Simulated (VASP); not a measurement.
Here is a VASP 6.6.1 calculation.

Contents of INCAR:

```
SYSTEM = LaRh3C
ALGO = Normal
EDIFF = 1E-6
EDIFFG = -0.01
ENCUT = 600
GGA = PE
IBRION = 2
ISIF = 3
ISMEAR = 0
LASPH = .TRUE.
LCHARG = .FALSE.
LREAL = .FALSE.
LWAVE = .FALSE.
NELM = 80
NSW = 90
PREC = Accurate
SIGMA = 0.03
```

File KPOINTS:

```
k-points
0
G
  6 6 6
  0 0 0
```

Contents of POSCAR:

```
LaRh3C
1.0
    4.2669450000      0.0000000000      0.0000000000
    0.0000000000      4.2669450000      0.0000000000
    0.0000000000      0.0000000000      4.2669450000
La Rh C
1 3 1
Direct
    0.5000000000      0.5000000000      0.5000000000
    0.5000000000      0.0000000000      0.0000000000
    0.0000000000      0.5000000000      0.0000000000
    0.0000000000      0.0000000000      0.5000000000
    0.0000000000      0.0000000000      0.0000000000
```

Potentials or basis: VASP PAW PBE potentials, release 64 (La, Rh_pv, C).

The run is started by

```sh
$ cat potpaw_PBE.64/La/POTCAR potpaw_PBE.64/Rh_pv/POTCAR potpaw_PBE.64/C/POTCAR > POTCAR
$ mpirun -np 1 vasp_std > vasp.out
```

Task: Estimate the space group after relaxing (to 0.05 Å).

Result: Pm-3m (No. 221).

Task: Estimate the relaxed volume.

Result: 15.37 Å³/atom.

Task: Estimate the relaxed cell.

Result: a = 4.251 Å, b = 4.251 Å, c = 4.251 Å, α = 90.00°, β = 90.00°, γ = 90.00°.

Final structure:
```
CELL_PARAMETERS angstrom
4.25133 0.00000 0.00000
0.00000 4.25133 0.00000
0.00000 0.00000 4.25133
ATOMIC_POSITIONS crystal
La 0.50000 0.50000 0.50000
Rh 0.50000 0.00000 0.00000
Rh 0.00000 0.50000 0.00000
Rh 0.00000 0.00000 0.50000
C 0.00000 0.00000 0.00000
```

The run has no spin-orbit coupling, so splittings on La are missing.

The PBE cell relaxation behind this (5 atoms in its input) took 70 s of wall time on one MPI rank of Intel Xeon 6975P-C (Granite Rapids). The host was shared with other jobs, which can slow a run.
